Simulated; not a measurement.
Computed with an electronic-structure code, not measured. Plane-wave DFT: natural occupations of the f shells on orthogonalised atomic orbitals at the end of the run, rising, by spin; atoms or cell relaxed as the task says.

```
cell
1.0
    -2.8529    2.8529    4.0391
     2.8529   -2.8529    4.0391
     2.8529    2.8529   -4.0391
Eu Nb O
2 2 6
Direct
  0.7500 0.2500 0.5000
  0.2500 0.7500 0.5000
  0.0000 0.0000 0.0000
  0.5000 0.5000 0.0000
  0.7350 0.2350 0.9700
  0.2350 0.2650 0.5000
  0.2650 0.7650 0.0300
  0.7650 0.7350 0.5000
  0.2500 0.2500 0.0000
  0.7500 0.7500 0.0000
```

Starting moments (μB): Eu number 1 7, Eu number 2 7, Nb number 1 1, Nb number 2 1; others 0.

- cell charge: 0 e
- spin: collinear
- scf start: atoms
- lower state search: off
- functional: PBE
- wave cutoff: 420 eV
- k mesh: 4, 4, 4
- k shift: 0, 0, 0 mesh steps
- gaussian smearing: 0.1 eV
- task: single point

Results:

```tsv
shell atom	shell element	shell spin	shell occupation 1 (e)	shell occupation 2 (e)	shell occupation 3 (e)	shell occupation 4 (e)	shell occupation 5 (e)	shell occupation 6 (e)	shell occupation 7 (e)
1	Eu	up	0.94	0.99	0.99	0.99	0.99	0.99	0.99
1	Eu	down	0	0	0	0.01	0.01	0.01	0.01
2	Eu	up	0.94	0.99	0.99	0.99	0.99	0.99	0.99
2	Eu	down	0	0	0	0.01	0.01	0.01	0.01
```

Caveats: 4f shell without a U, which puts 4f levels too near the Fermi level; coarse k mesh; occupations loosely converged; open f or d shells may hold a state above the lowest.

Timing: the PBE single point behind this (10 atoms in its input) took 4.5 s (wall time) on 8 threads of AMD EPYC 7B13 (Zen 3), with a peak memory of 0.9 GiB. Command: `dft run input.yaml --threads 8 --pin off --max-ram 14336MiB --backend cpu --events-out ev --progress --plain --runs-dir out`. The host was shared, and the program was a development build.
